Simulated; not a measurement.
**Ge: the effect of functional**

The system is Ge.

```xyz
2
Lattice="-2.5448 2.7029 1.4651 2.5448 -2.7029 1.4651 2.5448 2.7029 -1.4651" Properties=species:S:1:pos:R:3 pbc="T T T"
Ge    0.0000    1.3514    0.1877
Ge    2.5448    1.3514    1.2774
```

This isn't the form of Ge at room conditions, which is diamond.

The cell isn't the ideal one: volume scaled by 1.06.

Alike in all runs:

* Program: an electronic-structure code
* Task: single point
* Potentials or basis: all-electron LAPW, scalar-relativistic
* Cutoff: 240 eV (chosen from the basis error)
* Basis error allowed: 0.001 eV/atom
* k mesh: 11 × 11 × 11
* Occupations: fermi-dirac, width 0.05 eV
* Spin: no spin polarisation

```csv
functional,pressure (GPa),largest force (eV/Å)
LDA,?,?
PBEsol,-5.8,0.06
r2SCAN,-5.0,0.10
```

Q: What does the run with functional LDA give?

A: Pressure -7.3 GPa; largest force 0.07 eV/Å.

Wall-clock times with 2 atoms in the input: PBEsol single point, 20 s; LDA single point, 21 s; r2SCAN single point, 24 s. They ran on one thread of Intel Xeon 6975P-C (Granite Rapids). This isn't a like-for-like benchmark. The hosts were shared, and the program was a development build.
